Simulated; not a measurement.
A relaxed cell of FeSi2 is given with its symmetry left out. The cell was found from a structure generator's guess, not taken from experiment.

The calculation used an electronic-structure code, DFT PBE, scalar-relativistic, plane waves, PAW. Cutoff 420 eV, Γ-centred mesh, Gaussian smearing, no spin polarisation.

```yaml
crystal:
  lattice:
    - [4.08829, 0.00000, 0.00000]
    - [-2.04414, 3.54056, 0.00000]
    - [0.00000, 0.00000, 2.83048]
  atoms:
    - { symbol: Fe, position: [0.00000, 0.00000, 0.00000] }
    - { symbol: Si, position: [0.33333, 0.66667, 0.00000] }
    - { symbol: Si, position: [0.66667, 0.33333, 0.00000] }
```

Energies over the elements count from the elements' standard structures at the same level, with no fitted energy shifts.

Question: What space group does it have?

Answer: P6/mmm (No. 191). Conventional cell: a = 4.088 Å, c = 2.830 Å. Fe has 6 Si at 2.36 Å and 2 Fe at 2.83 Å; around Si lie 3 Fe at 2.36 Å, 3 Si at 2.36 Å and 2 Si at 2.83 Å.

Question: What is its formation energy per atom?

Answer: +0.26 eV/atom. The separate elements lie lower, so it is unstable against them.

Question: Is it a metal?

Answer: Yes, bands cross the Fermi level on the 12×12×16 mesh.

The last run used a 12×12×16 mesh (in the run's order of axes) for its 3-atom cell and Gaussian smearing of 0.10 eV. Trial moments died out on the coarse mesh, so the last step has no spin; another magnetic start might hold. Symmetry constrained the relaxation, so the result can be a saddle point. Another cell of FeSi2 relaxed alike but with spin, in P4/mmm (a cell as deposited in COD), lies 0.64 eV/atom lower, so this cell isn't the stable form at this level.

Wall time of the runs with 3 atoms in the input, where recorded: PBE single point, 6.2 s; PBE cell relaxation (3 runs), 39 s to 2.5 min each. They ran on one thread of Intel Xeon Platinum 8259CL (Skylake/Cascade Lake). Launch command: `dft run input.yaml --threads 1 --pin off --max-ram 2560MiB --backend cpu --events-out ev --progress --plain --runs-dir out`. The times give a sense of scale, and aren't a controlled comparison. The hosts were shared with other jobs. The program was a development build.
